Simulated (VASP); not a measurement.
A run of VASP 6.6.1 is set up as follows.

Contents of INCAR:

```
  ALGO = Fast
  EDIFF = 1E-6
  ENCUT = 520
  GGA = PE
  ISIF = 2
  ISMEAR = 0
  LASPH = T
  LCHARG = F
  LREAL = F
  LWAVE = F
  NBANDS = 11
  NELM = 100
  PREC = Accurate
  SIGMA = 0.1
```

File KPOINTS:

```
k-points
0
Gamma
  12 12 12
```

File POSCAR:

```
HCl
1.0
   -0.0090611250      2.6264122500      2.6348985000
    2.7568541250     -0.0531348750      2.6789722500
    2.6860897500      2.5997216250      0.0176295000
H Cl
1 1
Direct
    0.0073771689     -0.0242356164     -0.0248748858
    0.4926228311      0.5242356164      0.5248748858
```

Potentials or basis: VASP PAW PBE potentials, release 64 (H, Cl).

The run is started by

```console
$ cat potpaw_PBE.64/H/POTCAR potpaw_PBE.64/Cl/POTCAR > POTCAR
$ mpirun -np 1 vasp_std > vasp.out
```

Question: What does it give for the band gap on the k mesh?

Answer: 0.27 eV, indirect (least direct gap 0.34 eV).

Question: Predict the pressure.

Answer: -9.4 GPa.

Question: What does it give for the largest force?

Answer: 0.958 eV/Å.

Stress tensor (GPa, compression positive):
```
-10.26   1.33   0.18
  1.33  -9.03   0.46
  0.18   0.46  -8.87
```

A k mesh can miss the band edges.

Timing: the PBE single point behind this (2 atoms in its input) took 2.5 min (wall time) on one MPI rank of Intel Xeon 6975P-C (Granite Rapids). The host was shared with other jobs, which can slow a run.
